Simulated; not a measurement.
TaRu: an elastic constant from a strain scan

Computed with DFT r2SCAN, scalar-relativistic, plane waves, PAW. The runs took a 500 eV cutoff, a Γ-centred 20×20×18 mesh and Gaussian smearing (0.15 eV). Spin–orbit coupling is left out, which can shift energies with elements as heavy as these. No spin polarisation. Energies are free energies at this smearing, counted from the undisturbed cell; pressure is positive in compression.

The undisturbed cell (relaxed at this level; with this scan's settings it stands at 0.1 GPa; it needn't be the usual structure):

```yaml
crystal:
  lattice:
    - [3.04340, 0.00000, 0.00000]
    - [0.00000, 3.04340, 0.00000]
    - [0.00000, 0.00000, 3.39360]
  atoms:
    - { symbol: Ta, position: [0.50000, 0.50000, 0.50000] }
    - { symbol: Ru, position: [0.00000, 0.00000, 0.00000] }
```

The cell is strained by ε times the Voigt pattern (0, 0, 0, 1, 0, 0) (xx, yy, zz, yz, xz, xy; engineering shear) with fractional coordinates fixed. The cell holds 2 atoms in V0 = 31.43 Å³. The stress column is τ = (1/V0) dE/dε, got from the stress tensor σ (compression positive) at each point as −det(1 + εP) σ : P(1 + εP)⁻¹, with P the pattern as a tensor.

| ε | ΔE (meV/atom) | τ (GPa) |
| --- | --- | --- |
| -0.0600 | ? | ? |
| -0.0300 | 3.115 | -2.120 |
| 0.0000 | 0.000 | 0.000 |
| 0.0150 | 0.778 | 1.058 |
| 0.0450 | 7.032 | 3.215 |

Problem. Which combination of elastic constants does this scan measure, and how large is it?

Solution. For small ε, τ = τ0 + Kε with K = pᵀCp, which for this pattern is C44 in the Cartesian frame shown. The parabola through τ at ε = -0.0300, 0 and 0.0150 has slope K = 71 GPa at zero. The energies per cell, E = NΔE, of the same two points give K = 2[E(ε₊)/ε₊ − E(ε₋)/ε₋]/[(ε₊ − ε₋)V0] = 71 GPa, in agreement.

Problem. Predict the withheld row at ε = -0.0600 from the harmonic law, and compare.

Solution. ΔE = V0(τ0 ε + Kε²/2)/N = 12.463 meV/atom and τ = -4.24 GPa. The calculation gives 12.620 meV/atom and -4.40 GPa, a miss of 1.3 % of the harmonic energy, so the harmonic law still holds here.

In a metal these slopes depend on the k mesh and the smearing.

Cost: 5 of the runs behind this (r2SCAN single point; inputs of 2 atoms) took 98 s to 5 min of wall time each (median 5 min), on one thread of Arm Neoverse N1. Launch command: `dft run input.yaml --threads 1 --pin off --max-ram 2560MiB --backend cpu --events-out ev --progress --plain --runs-dir out`. The hosts were shared with other jobs. The program was a development build.
